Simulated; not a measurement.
Geometry optimisation: input, command and trajectory.

```yaml
crystal:
  lattice:
    - [5.8216461941, 3.3611289973, -6.3938253833]
    - [0.0, -6.7222579946, -6.3938253833]
    - [-5.8216461941, 3.3611289973, -6.3938253833]
  atoms:
    - { symbol: Sb, position: [0.0578037231, 0.3946894121, 0.0612061748] }
    - { symbol: Ga, position: [0.0555721091, 0.0555721091, 0.3889054424] }
    - { symbol: Ga, position: [0.3889054424, 0.3889054424, 0.7222387757] }
    - { symbol: Ga, position: [0.7222387757, 0.3889054424, 0.3889054424] }
    - { symbol: Ga, position: [0.3889054424, 0.0555721091, 0.0555721091] }
    - { symbol: Ga, position: [0.0555721091, 0.7222387757, 0.7222387757] }
    - { symbol: Ga, position: [0.3889054424, 0.7222387757, 0.3889054424] }
    - { symbol: Ga, position: [0.7222387757, 0.0555721091, 0.7222387757] }
    - { symbol: Ga, position: [0.7222387757, 0.7222387757, 0.0555721091] }
    - { symbol: Ga, position: [0.7777943313, 0.1111276646, 0.1111276646] }
    - { symbol: Ga, position: [0.7777943313, 0.7777943313, 0.444460998] }
    - { symbol: Ga, position: [0.1111276646, 0.1111276646, 0.7777943313] }
    - { symbol: Ga, position: [0.444460998, 0.1111276646, 0.444460998] }
    - { symbol: Ga, position: [0.1111276646, 0.7777943313, 0.1111276646] }
    - { symbol: Ga, position: [0.7777943313, 0.444460998, 0.7777943313] }
    - { symbol: Ga, position: [0.1111276646, 0.444460998, 0.444460998] }
    - { symbol: Ga, position: [0.444460998, 0.7777943313, 0.7777943313] }
    - { symbol: Ga, position: [0.444460998, 0.444460998, 0.1111276646] }
    - { symbol: P, position: [0.9268358782, 0.2643897287, 0.936671663] }
    - { symbol: P, position: [0.9308723354, 0.9308723354, 0.2642056687] }
    - { symbol: P, position: [0.2642056687, 0.2642056687, 0.597539002] }
    - { symbol: P, position: [0.597539002, 0.2642056687, 0.2642056687] }
    - { symbol: P, position: [0.2642056687, 0.9308723354, 0.9308723354] }
    - { symbol: P, position: [0.9308723354, 0.597539002, 0.597539002] }
    - { symbol: P, position: [0.2642056687, 0.597539002, 0.2642056687] }
    - { symbol: P, position: [0.597539002, 0.9308723354, 0.597539002] }
    - { symbol: P, position: [0.597539002, 0.597539002, 0.9308723354] }
    - { symbol: P, position: [0.9921565938, 0.3168678681, 0.3238895775] }
    - { symbol: P, position: [0.9864278909, 0.9864278909, 0.6530945576] }
    - { symbol: P, position: [0.3248298704, 0.3155823818, 0.9871962318] }
    - { symbol: P, position: [0.6530945576, 0.3197612243, 0.6530945576] }
    - { symbol: P, position: [0.3197612243, 0.9864278909, 0.3197612243] }
    - { symbol: P, position: [0.9820449233, 0.6542884188, 0.9949214756] }
    - { symbol: P, position: [0.3197612243, 0.6530945576, 0.6530945576] }
    - { symbol: P, position: [0.6530945576, 0.9864278909, 0.9864278909] }
    - { symbol: P, position: [0.6530945576, 0.6530945576, 0.3197612243] }
  host:
    lattice:
      - [3.8810974627, 0.0, 0.0]
      - [-1.9405487314, 3.3611289973, 0.0]
      - [0.0, 0.0, 6.3938253833]
    atoms:
      - { symbol: Ga, position: [0.6666666667, 0.3333333333, 0.4999503395] }
      - { symbol: Ga, position: [0.3333333333, 0.6666666667, -4.96605e-05] }
      - { symbol: P, position: [0.6666666667, 0.3333333333, 0.8740496605] }
      - { symbol: P, position: [0.3333333333, 0.6666666667, 0.3740496605] }
basis:
  ecutwfc: 420
  xc_grid: 2
kpoints:
  mp_grid: { grid: [2, 2, 2], shift: [0.5, 0.5, 0.5] }
hamiltonian:
  xc: pbe
scf:
  occupations: { method: gaussian, width: 0.01 }
output:
  forces: true
  stress: false
  eigenvalues: true
  charged_corrections:
    defect_position: [0.05557211, 0.38890544, 0.05557211]
    epsilon: [[12.1747, 0.0, 0.0], [0.0, 12.1747, 0.0], [0.0, 0.0, 12.9626]]
  write_density: true
  write_potential: true
  elf: true
  volumetric_format: npy
relax:
  adjacent_minimum: "off"
  f_tol: 0.025
  max_steps: 45
```

```bash
dft run input.yaml --threads 4 --pin off --max-ram 10240MiB --backend cpu --events-out ev --progress --plain --runs-dir out
```

Computed with DFT PBE, scalar-relativistic, plane waves, PAW.

The cell holds a point defect: Sb on a Ga site (b), neutral.

Of 5 frames 5 are shown, positions in Å and forces in eV/Å; the SCF threshold varies from step to step.

```xyz
36
Lattice="5.8216 3.3611 -6.3938 0.0000 -6.7223 -6.3938 -5.8216 3.3611 -6.3938" Properties=species:S:1:pos:R:3:forces:R:3 pbc="T T T" step=1 free_energy_over_end_meV_per_atom=34.36
Sb   -0.0198   -2.2532   -3.2845    0.4291    0.5313    0.6735
Ga   -1.9405    1.1204   -3.1972    0.0125    0.3953    0.0717
Ga   -1.9405    1.1204   -9.5911    0.1197   -0.0105   -0.0281
Ga    1.9405    1.1204   -9.5911   -0.0114    0.0340   -0.0803
Ga    1.9405    1.1204   -3.1972    0.0468    0.3910    0.0317
Ga   -3.8811   -2.2408   -9.5911   -0.1198    0.0322   -0.1191
Ga    0.0000   -2.2408   -9.5911    0.0129   -0.0069   -0.0621
Ga    0.0000    4.4815   -9.5911   -0.0257   -0.0020   -0.0415
Ga    3.8811   -2.2408   -9.5911   -0.3877   -0.2834    0.0586
Ga    3.8811    2.2408   -6.3941   -0.3840    0.1876    0.1692
Ga    1.9405   -1.1204  -12.7880   -0.0474   -0.0455    0.0249
Ga   -3.8811    2.2408   -6.3941   -0.0446    0.0079   -0.0447
Ga    0.0000    2.2408   -6.3941    0.0132    0.0508    0.0166
Ga    0.0000   -4.4815   -6.3941   -0.0418   -0.0853   -0.3988
Ga    0.0000    2.2408  -12.7880   -0.0614   -0.1279    0.0486
Ga   -1.9405   -1.1204   -6.3941   -0.0474    0.0636   -0.4663
Ga   -1.9405   -1.1204  -12.7880    0.0369   -0.0147   -0.0108
Ga    1.9405   -1.1204   -6.3941    0.1073    0.0882   -0.2095
P    -0.0573    4.4862  -13.6054    0.4953   -0.0912    1.5711
P     3.8811   -2.2408  -13.5930    0.0259   -0.0507   -0.0024
P    -1.9405    1.1204   -7.1991   -0.1011   -0.0131   -0.0022
P     1.9405    1.1204   -7.1991    0.0489    0.0107    0.0106
P    -3.8811   -2.2408  -13.5930   -0.0470   -0.0426    0.0733
P     1.9405    1.1204  -13.5930   -0.0452    0.1009    0.0310
P     0.0000   -2.2408   -7.1991    0.0063   -0.0034    0.1899
P     0.0000   -2.2408  -13.5930   -0.0009    0.0009    0.0115
P    -1.9405    1.1204  -13.5930    0.0234    0.0433    0.0334
P     3.8904    2.2933  -10.4406   -2.3107    0.8291   -0.3122
P     1.9405   -1.1204  -16.7899   -0.0542    0.0010   -0.0628
P    -3.8561    2.2885  -10.4066    1.8234    0.7242   -0.5641
P     0.0000    2.2408  -10.3960    0.0194    0.0251   -0.0542
P     0.0000   -4.4815  -10.3960    0.0076   -0.0063    0.0019
P    -0.0750    2.2465  -16.8238    0.5768   -2.8524   -0.5155
P    -1.9405   -1.1204  -10.3960   -0.0909    0.0641   -0.0211
P    -1.9405   -1.1204  -16.7899   -0.0102    0.0221   -0.0102
P     1.9405   -1.1204  -10.3960    0.0264    0.0322   -0.0112
36
Lattice="5.8216 3.3611 -6.3938 0.0000 -6.7223 -6.3938 -5.8216 3.3611 -6.3938" Properties=species:S:1:pos:R:3:forces:R:3 pbc="T T T" step=2 free_energy_over_end_meV_per_atom=3.93
Sb   -0.0021   -2.2510   -3.2782    0.1133    0.2106    0.1762
Ga   -1.9556    1.1777   -3.1935   -0.0664   -0.0642   -0.0185
Ga   -1.8885    1.1097   -9.5884   -0.0829    0.1593   -0.0336
Ga    1.8922    1.1025   -9.5850    0.1478    0.2071   -0.0745
Ga    1.9514    1.1760   -3.1932    0.0426   -0.0593    0.0214
Ga   -3.8451   -2.2712   -9.5853   -0.2803    0.0386   -0.0790
Ga   -0.0046   -2.2350   -9.5807   -0.0098    0.0069   -0.0106
Ga   -0.0027    4.4822   -9.5890    0.0142   -0.0035   -0.0299
Ga    3.8370   -2.2846   -9.5853    0.0561    0.0011    0.0096
Ga    3.8490    2.2575   -6.3710    0.0145   -0.0132   -0.0288
Ga    1.9285   -1.1241  -12.7850    0.0458    0.0356   -0.0166
Ga   -3.8553    2.2603   -6.3832   -0.2040   -0.1109   -0.0493
Ga   -0.0036    2.2525   -6.3906   -0.0123   -0.0516   -0.0094
Ga   -0.0055   -4.5059   -6.4389   -0.0271   -0.0725    0.1150
Ga   -0.0063    2.2063  -12.7687   -0.0100    0.1577   -0.0390
Ga   -1.9613   -1.1068   -6.4358   -0.0585    0.0469    0.0771
Ga   -1.9340   -1.1248  -12.7877   -0.0455    0.0221   -0.0011
Ga    1.9627   -1.1031   -6.4373    0.0737    0.0559    0.1702
P    -0.0279    4.4827  -13.4582    0.2083   -0.0315    0.5084
P     3.8617   -2.2430  -13.5975    0.0278    0.0278   -0.0490
P    -1.9386    1.1339   -7.2050    0.0102   -0.0258   -0.0431
P     1.9314    1.1378   -7.2018   -0.0042   -0.0399   -0.0558
P    -3.8708   -2.2382  -13.5942   -0.0267    0.0089   -0.0723
P     1.9289    1.1139  -13.5934    0.0359   -0.0030   -0.0633
P     0.0009   -2.2390   -7.1835   -0.0135    0.0037    0.0791
P    -0.0021   -2.2400  -13.5958   -0.0069    0.0047    0.0157
P    -1.9360    1.1075  -13.5954   -0.0254    0.0174   -0.0645
P     3.7306    2.3516  -10.4619   -0.7140    0.1714   -0.1674
P     1.9221   -1.1223  -16.7981    0.2079    0.1177    0.0785
P    -3.7021    2.3600  -10.4562    0.5242    0.1721   -0.3126
P     0.0042    2.2559  -10.3994    0.0042   -0.2405    0.0779
P    -0.0013   -4.4630  -10.3967   -0.0094   -0.0443    0.0192
P    -0.0353    2.0570  -16.8535    0.2650   -0.8503   -0.2569
P    -1.9367   -1.1193  -10.4008   -0.0220    0.0047    0.0346
P    -1.9311   -1.1283  -16.7902   -0.2016    0.1182    0.0632
P     1.9284   -1.1269  -10.3981    0.0289    0.0221    0.0298
36
Lattice="5.8216 3.3611 -6.3938 0.0000 -6.7223 -6.3938 -5.8216 3.3611 -6.3938" Properties=species:S:1:pos:R:3:forces:R:3 pbc="T T T" step=3 free_energy_over_end_meV_per_atom=0.22
Sb    0.0107   -2.2353   -3.2676    0.0083   -0.0170    0.0074
Ga   -1.9617    1.1675   -3.1936    0.0205   -0.0324    0.0147
Ga   -1.8924    1.1164   -9.5891   -0.0371   -0.0214    0.0328
Ga    1.8940    1.1111   -9.5864    0.0246   -0.0034    0.0216
Ga    1.9498    1.1710   -3.1957   -0.0355   -0.0214    0.0264
Ga   -3.8526   -2.2745   -9.5879   -0.0068    0.0278    0.0223
Ga   -0.0063   -2.2353   -9.5753    0.0006    0.0006    0.0468
Ga   -0.0057    4.4832   -9.5940   -0.0023    0.0072   -0.0657
Ga    3.8461   -2.2763   -9.5885    0.0048    0.0624    0.0162
Ga    3.8478    2.2594   -6.3612   -0.0093    0.0084    0.0091
Ga    1.9326   -1.1188  -12.7882   -0.0036    0.0038    0.0027
Ga   -3.8583    2.2585   -6.3683    0.0045    0.0094    0.0404
Ga   -0.0075    2.2457   -6.3935   -0.0008    0.0047   -0.0003
Ga   -0.0057   -4.5235   -6.4423    0.0008    0.0220   -0.0175
Ga   -0.0050    2.2100  -12.7577    0.0047   -0.0124    0.0173
Ga   -1.9792   -1.0994   -6.4392    0.0062   -0.0055   -0.0232
Ga   -1.9444   -1.1195  -12.7911   -0.0061    0.0013    0.0135
Ga    1.9781   -1.0924   -6.4452   -0.0214   -0.0176   -0.0390
P    -0.0062    4.4830  -13.3694   -0.0183    0.0027   -0.1468
P     3.8614   -2.2455  -13.6050   -0.0008   -0.0089   -0.0150
P    -1.9460    1.1356   -7.2116    0.0093    0.0058   -0.0211
P     1.9341    1.1414   -7.2120    0.0079    0.0013   -0.0116
P    -3.8745   -2.2462  -13.6083    0.0138   -0.0068   -0.0073
P     1.9240    1.1155  -13.6057   -0.0024   -0.0054   -0.0064
P    -0.0015   -2.2384   -7.1604    0.0012    0.0023   -0.0237
P    -0.0061   -2.2383  -13.5925    0.0064   -0.0037    0.0009
P    -1.9309    1.1141  -13.6087    0.0074    0.0021   -0.0004
P     3.6447    2.3747  -10.4910    0.1200   -0.0365    0.0179
P     1.9468   -1.1113  -16.7811   -0.0298   -0.0269    0.0048
P    -3.6255    2.3940  -10.5067   -0.1267   -0.0707    0.0529
P     0.0025    2.2282  -10.3848   -0.0033    0.0488    0.0025
P    -0.0067   -4.4728  -10.3949   -0.0024   -0.0214    0.0025
P    -0.0037    1.9621  -16.8906   -0.0143    0.1476    0.0239
P    -1.9439   -1.1166  -10.3969    0.0022   -0.0016   -0.0006
P    -1.9601   -1.1094  -16.7771    0.0661   -0.0374   -0.0028
P     1.9335   -1.1197  -10.3954    0.0116   -0.0082    0.0049
36
Lattice="5.8216 3.3611 -6.3938 0.0000 -6.7223 -6.3938 -5.8216 3.3611 -6.3938" Properties=species:S:1:pos:R:3:forces:R:3 pbc="T T T" step=4 free_energy_over_end_meV_per_atom=0.01
Sb    0.0008   -2.2374   -3.2516   -0.0052   -0.0002   -0.0212
Ga   -1.9567    1.1602   -3.1944   -0.0045   -0.0007   -0.0016
Ga   -1.9046    1.1150   -9.5878    0.0068    0.0010   -0.0032
Ga    1.9008    1.1162   -9.5884   -0.0048   -0.0008    0.0006
Ga    1.9491    1.1596   -3.1945    0.0052    0.0092    0.0024
Ga   -3.8585   -2.2681   -9.5880   -0.0021   -0.0037   -0.0022
Ga   -0.0032   -2.2377   -9.5775    0.0018   -0.0019   -0.0115
Ga   -0.0046    4.4844   -9.5969    0.0009   -0.0022   -0.0256
Ga    3.8531   -2.2661   -9.5880   -0.0055   -0.0039    0.0015
Ga    3.8482    2.2603   -6.3562    0.0093   -0.0054    0.0172
Ga    1.9350   -1.1179  -12.7896   -0.0028   -0.0037    0.0021
Ga   -3.8576    2.2590   -6.3584   -0.0125   -0.0077    0.0213
Ga   -0.0048    2.2450   -6.3959    0.0037    0.0036    0.0000
Ga   -0.0040   -4.5184   -6.4504    0.0026   -0.0118   -0.0075
Ga   -0.0047    2.2108  -12.7508    0.0028    0.0134    0.0189
Ga   -1.9768   -1.0995   -6.4508   -0.0143    0.0104   -0.0032
Ga   -1.9426   -1.1192  -12.7901    0.0033   -0.0024    0.0025
Ga    1.9723   -1.0969   -6.4497    0.0073    0.0027   -0.0145
P    -0.0059    4.4841  -13.3701    0.0037   -0.0003    0.0138
P     3.8635   -2.2475  -13.6068    0.0006    0.0005    0.0031
P    -1.9466    1.1387   -7.2131    0.0007   -0.0024    0.0071
P     1.9382    1.1400   -7.2130   -0.0004    0.0020    0.0031
P    -3.8715   -2.2484  -13.6070   -0.0022    0.0019    0.0037
P     1.9214    1.1169  -13.6066    0.0030   -0.0005    0.0031
P    -0.0022   -2.2382   -7.1725    0.0005   -0.0002    0.0101
P    -0.0034   -2.2383  -13.5934   -0.0022    0.0011    0.0064
P    -1.9292    1.1158  -13.6066    0.0011    0.0008    0.0009
P     3.6590    2.3707  -10.5000   -0.0086    0.0041   -0.0005
P     1.9470   -1.1123  -16.7737    0.0075    0.0045   -0.0038
P    -3.6581    2.3735  -10.5016    0.0078    0.0039    0.0006
P    -0.0023    2.2308  -10.3787   -0.0012   -0.0036   -0.0052
P    -0.0036   -4.4781  -10.3961   -0.0019    0.0066   -0.0031
P    -0.0029    1.9877  -16.8943    0.0013   -0.0109   -0.0001
P    -1.9434   -1.1184  -10.3962    0.0043   -0.0021   -0.0038
P    -1.9557   -1.1102  -16.7718   -0.0021   -0.0008   -0.0078
P     1.9369   -1.1177  -10.3958   -0.0036   -0.0005   -0.0038
36
Lattice="5.8216 3.3611 -6.3938 0.0000 -6.7223 -6.3938 -5.8216 3.3611 -6.3938" Properties=species:S:1:pos:R:3:forces:R:3 pbc="T T T" step=5 free_energy_over_end_meV_per_atom=0.00
Sb   -0.0005   -2.2376   -3.2581    0.0009   -0.0002    0.0026
Ga   -1.9563    1.1597   -3.1934    0.0002   -0.0015    0.0000
Ga   -1.9050    1.1154   -9.5871   -0.0013   -0.0005    0.0006
Ga    1.8999    1.1153   -9.5871    0.0006    0.0005    0.0001
Ga    1.9495    1.1605   -3.1932   -0.0003    0.0002    0.0004
Ga   -3.8588   -2.2675   -9.5873   -0.0008    0.0011    0.0002
Ga   -0.0035   -2.2379   -9.5774   -0.0001   -0.0004    0.0046
Ga   -0.0037    4.4842   -9.6021    0.0005    0.0003    0.0038
Ga    3.8521   -2.2668   -9.5871    0.0000    0.0007    0.0004
Ga    3.8504    2.2590   -6.3544    0.0023   -0.0007   -0.0009
Ga    1.9343   -1.1190  -12.7895   -0.0009   -0.0007    0.0001
Ga   -3.8588    2.2584   -6.3554   -0.0013   -0.0012    0.0010
Ga   -0.0041    2.2464   -6.3957   -0.0001    0.0007    0.0004
Ga   -0.0038   -4.5203   -6.4516    0.0015    0.0008   -0.0007
Ga   -0.0037    2.2127  -12.7486    0.0005    0.0021   -0.0003
Ga   -1.9794   -1.0977   -6.4513   -0.0001    0.0012   -0.0005
Ga   -1.9415   -1.1194  -12.7896   -0.0004    0.0003    0.0004
Ga    1.9735   -1.0964   -6.4520   -0.0007   -0.0018   -0.0016
P    -0.0047    4.4841  -13.3723    0.0004    0.0000   -0.0042
P     3.8633   -2.2488  -13.6059   -0.0003    0.0011   -0.0006
P    -1.9468    1.1402   -7.2118    0.0017   -0.0004   -0.0018
P     1.9390    1.1410   -7.2122   -0.0009   -0.0006   -0.0007
P    -3.8708   -2.2490  -13.6057    0.0000    0.0013   -0.0014
P     1.9207    1.1164  -13.6058    0.0010   -0.0009   -0.0009
P    -0.0030   -2.2381   -7.1707    0.0002    0.0003    0.0003
P    -0.0036   -2.2381  -13.5958    0.0005    0.0000    0.0017
P    -1.9276    1.1161  -13.6060   -0.0009   -0.0007   -0.0006
P     3.6555    2.3717  -10.5005   -0.0008    0.0013   -0.0032
P     1.9488   -1.1113  -16.7728    0.0003    0.0006    0.0023
P    -3.6570    2.3750  -10.5027   -0.0013   -0.0016    0.0004
P    -0.0024    2.2298  -10.3786   -0.0010   -0.0005    0.0021
P    -0.0035   -4.4775  -10.3958    0.0001   -0.0009   -0.0013
P    -0.0036    1.9846  -16.8952    0.0011   -0.0001   -0.0016
P    -1.9430   -1.1182  -10.3959   -0.0005    0.0004   -0.0008
P    -1.9558   -1.1103  -16.7721   -0.0005   -0.0004    0.0020
P     1.9361   -1.1183  -10.3957    0.0004    0.0001   -0.0019
```

The run took 2.5 min on 4 threads of Arm Neoverse V2, on a shared host, peak memory 2.8 GiB.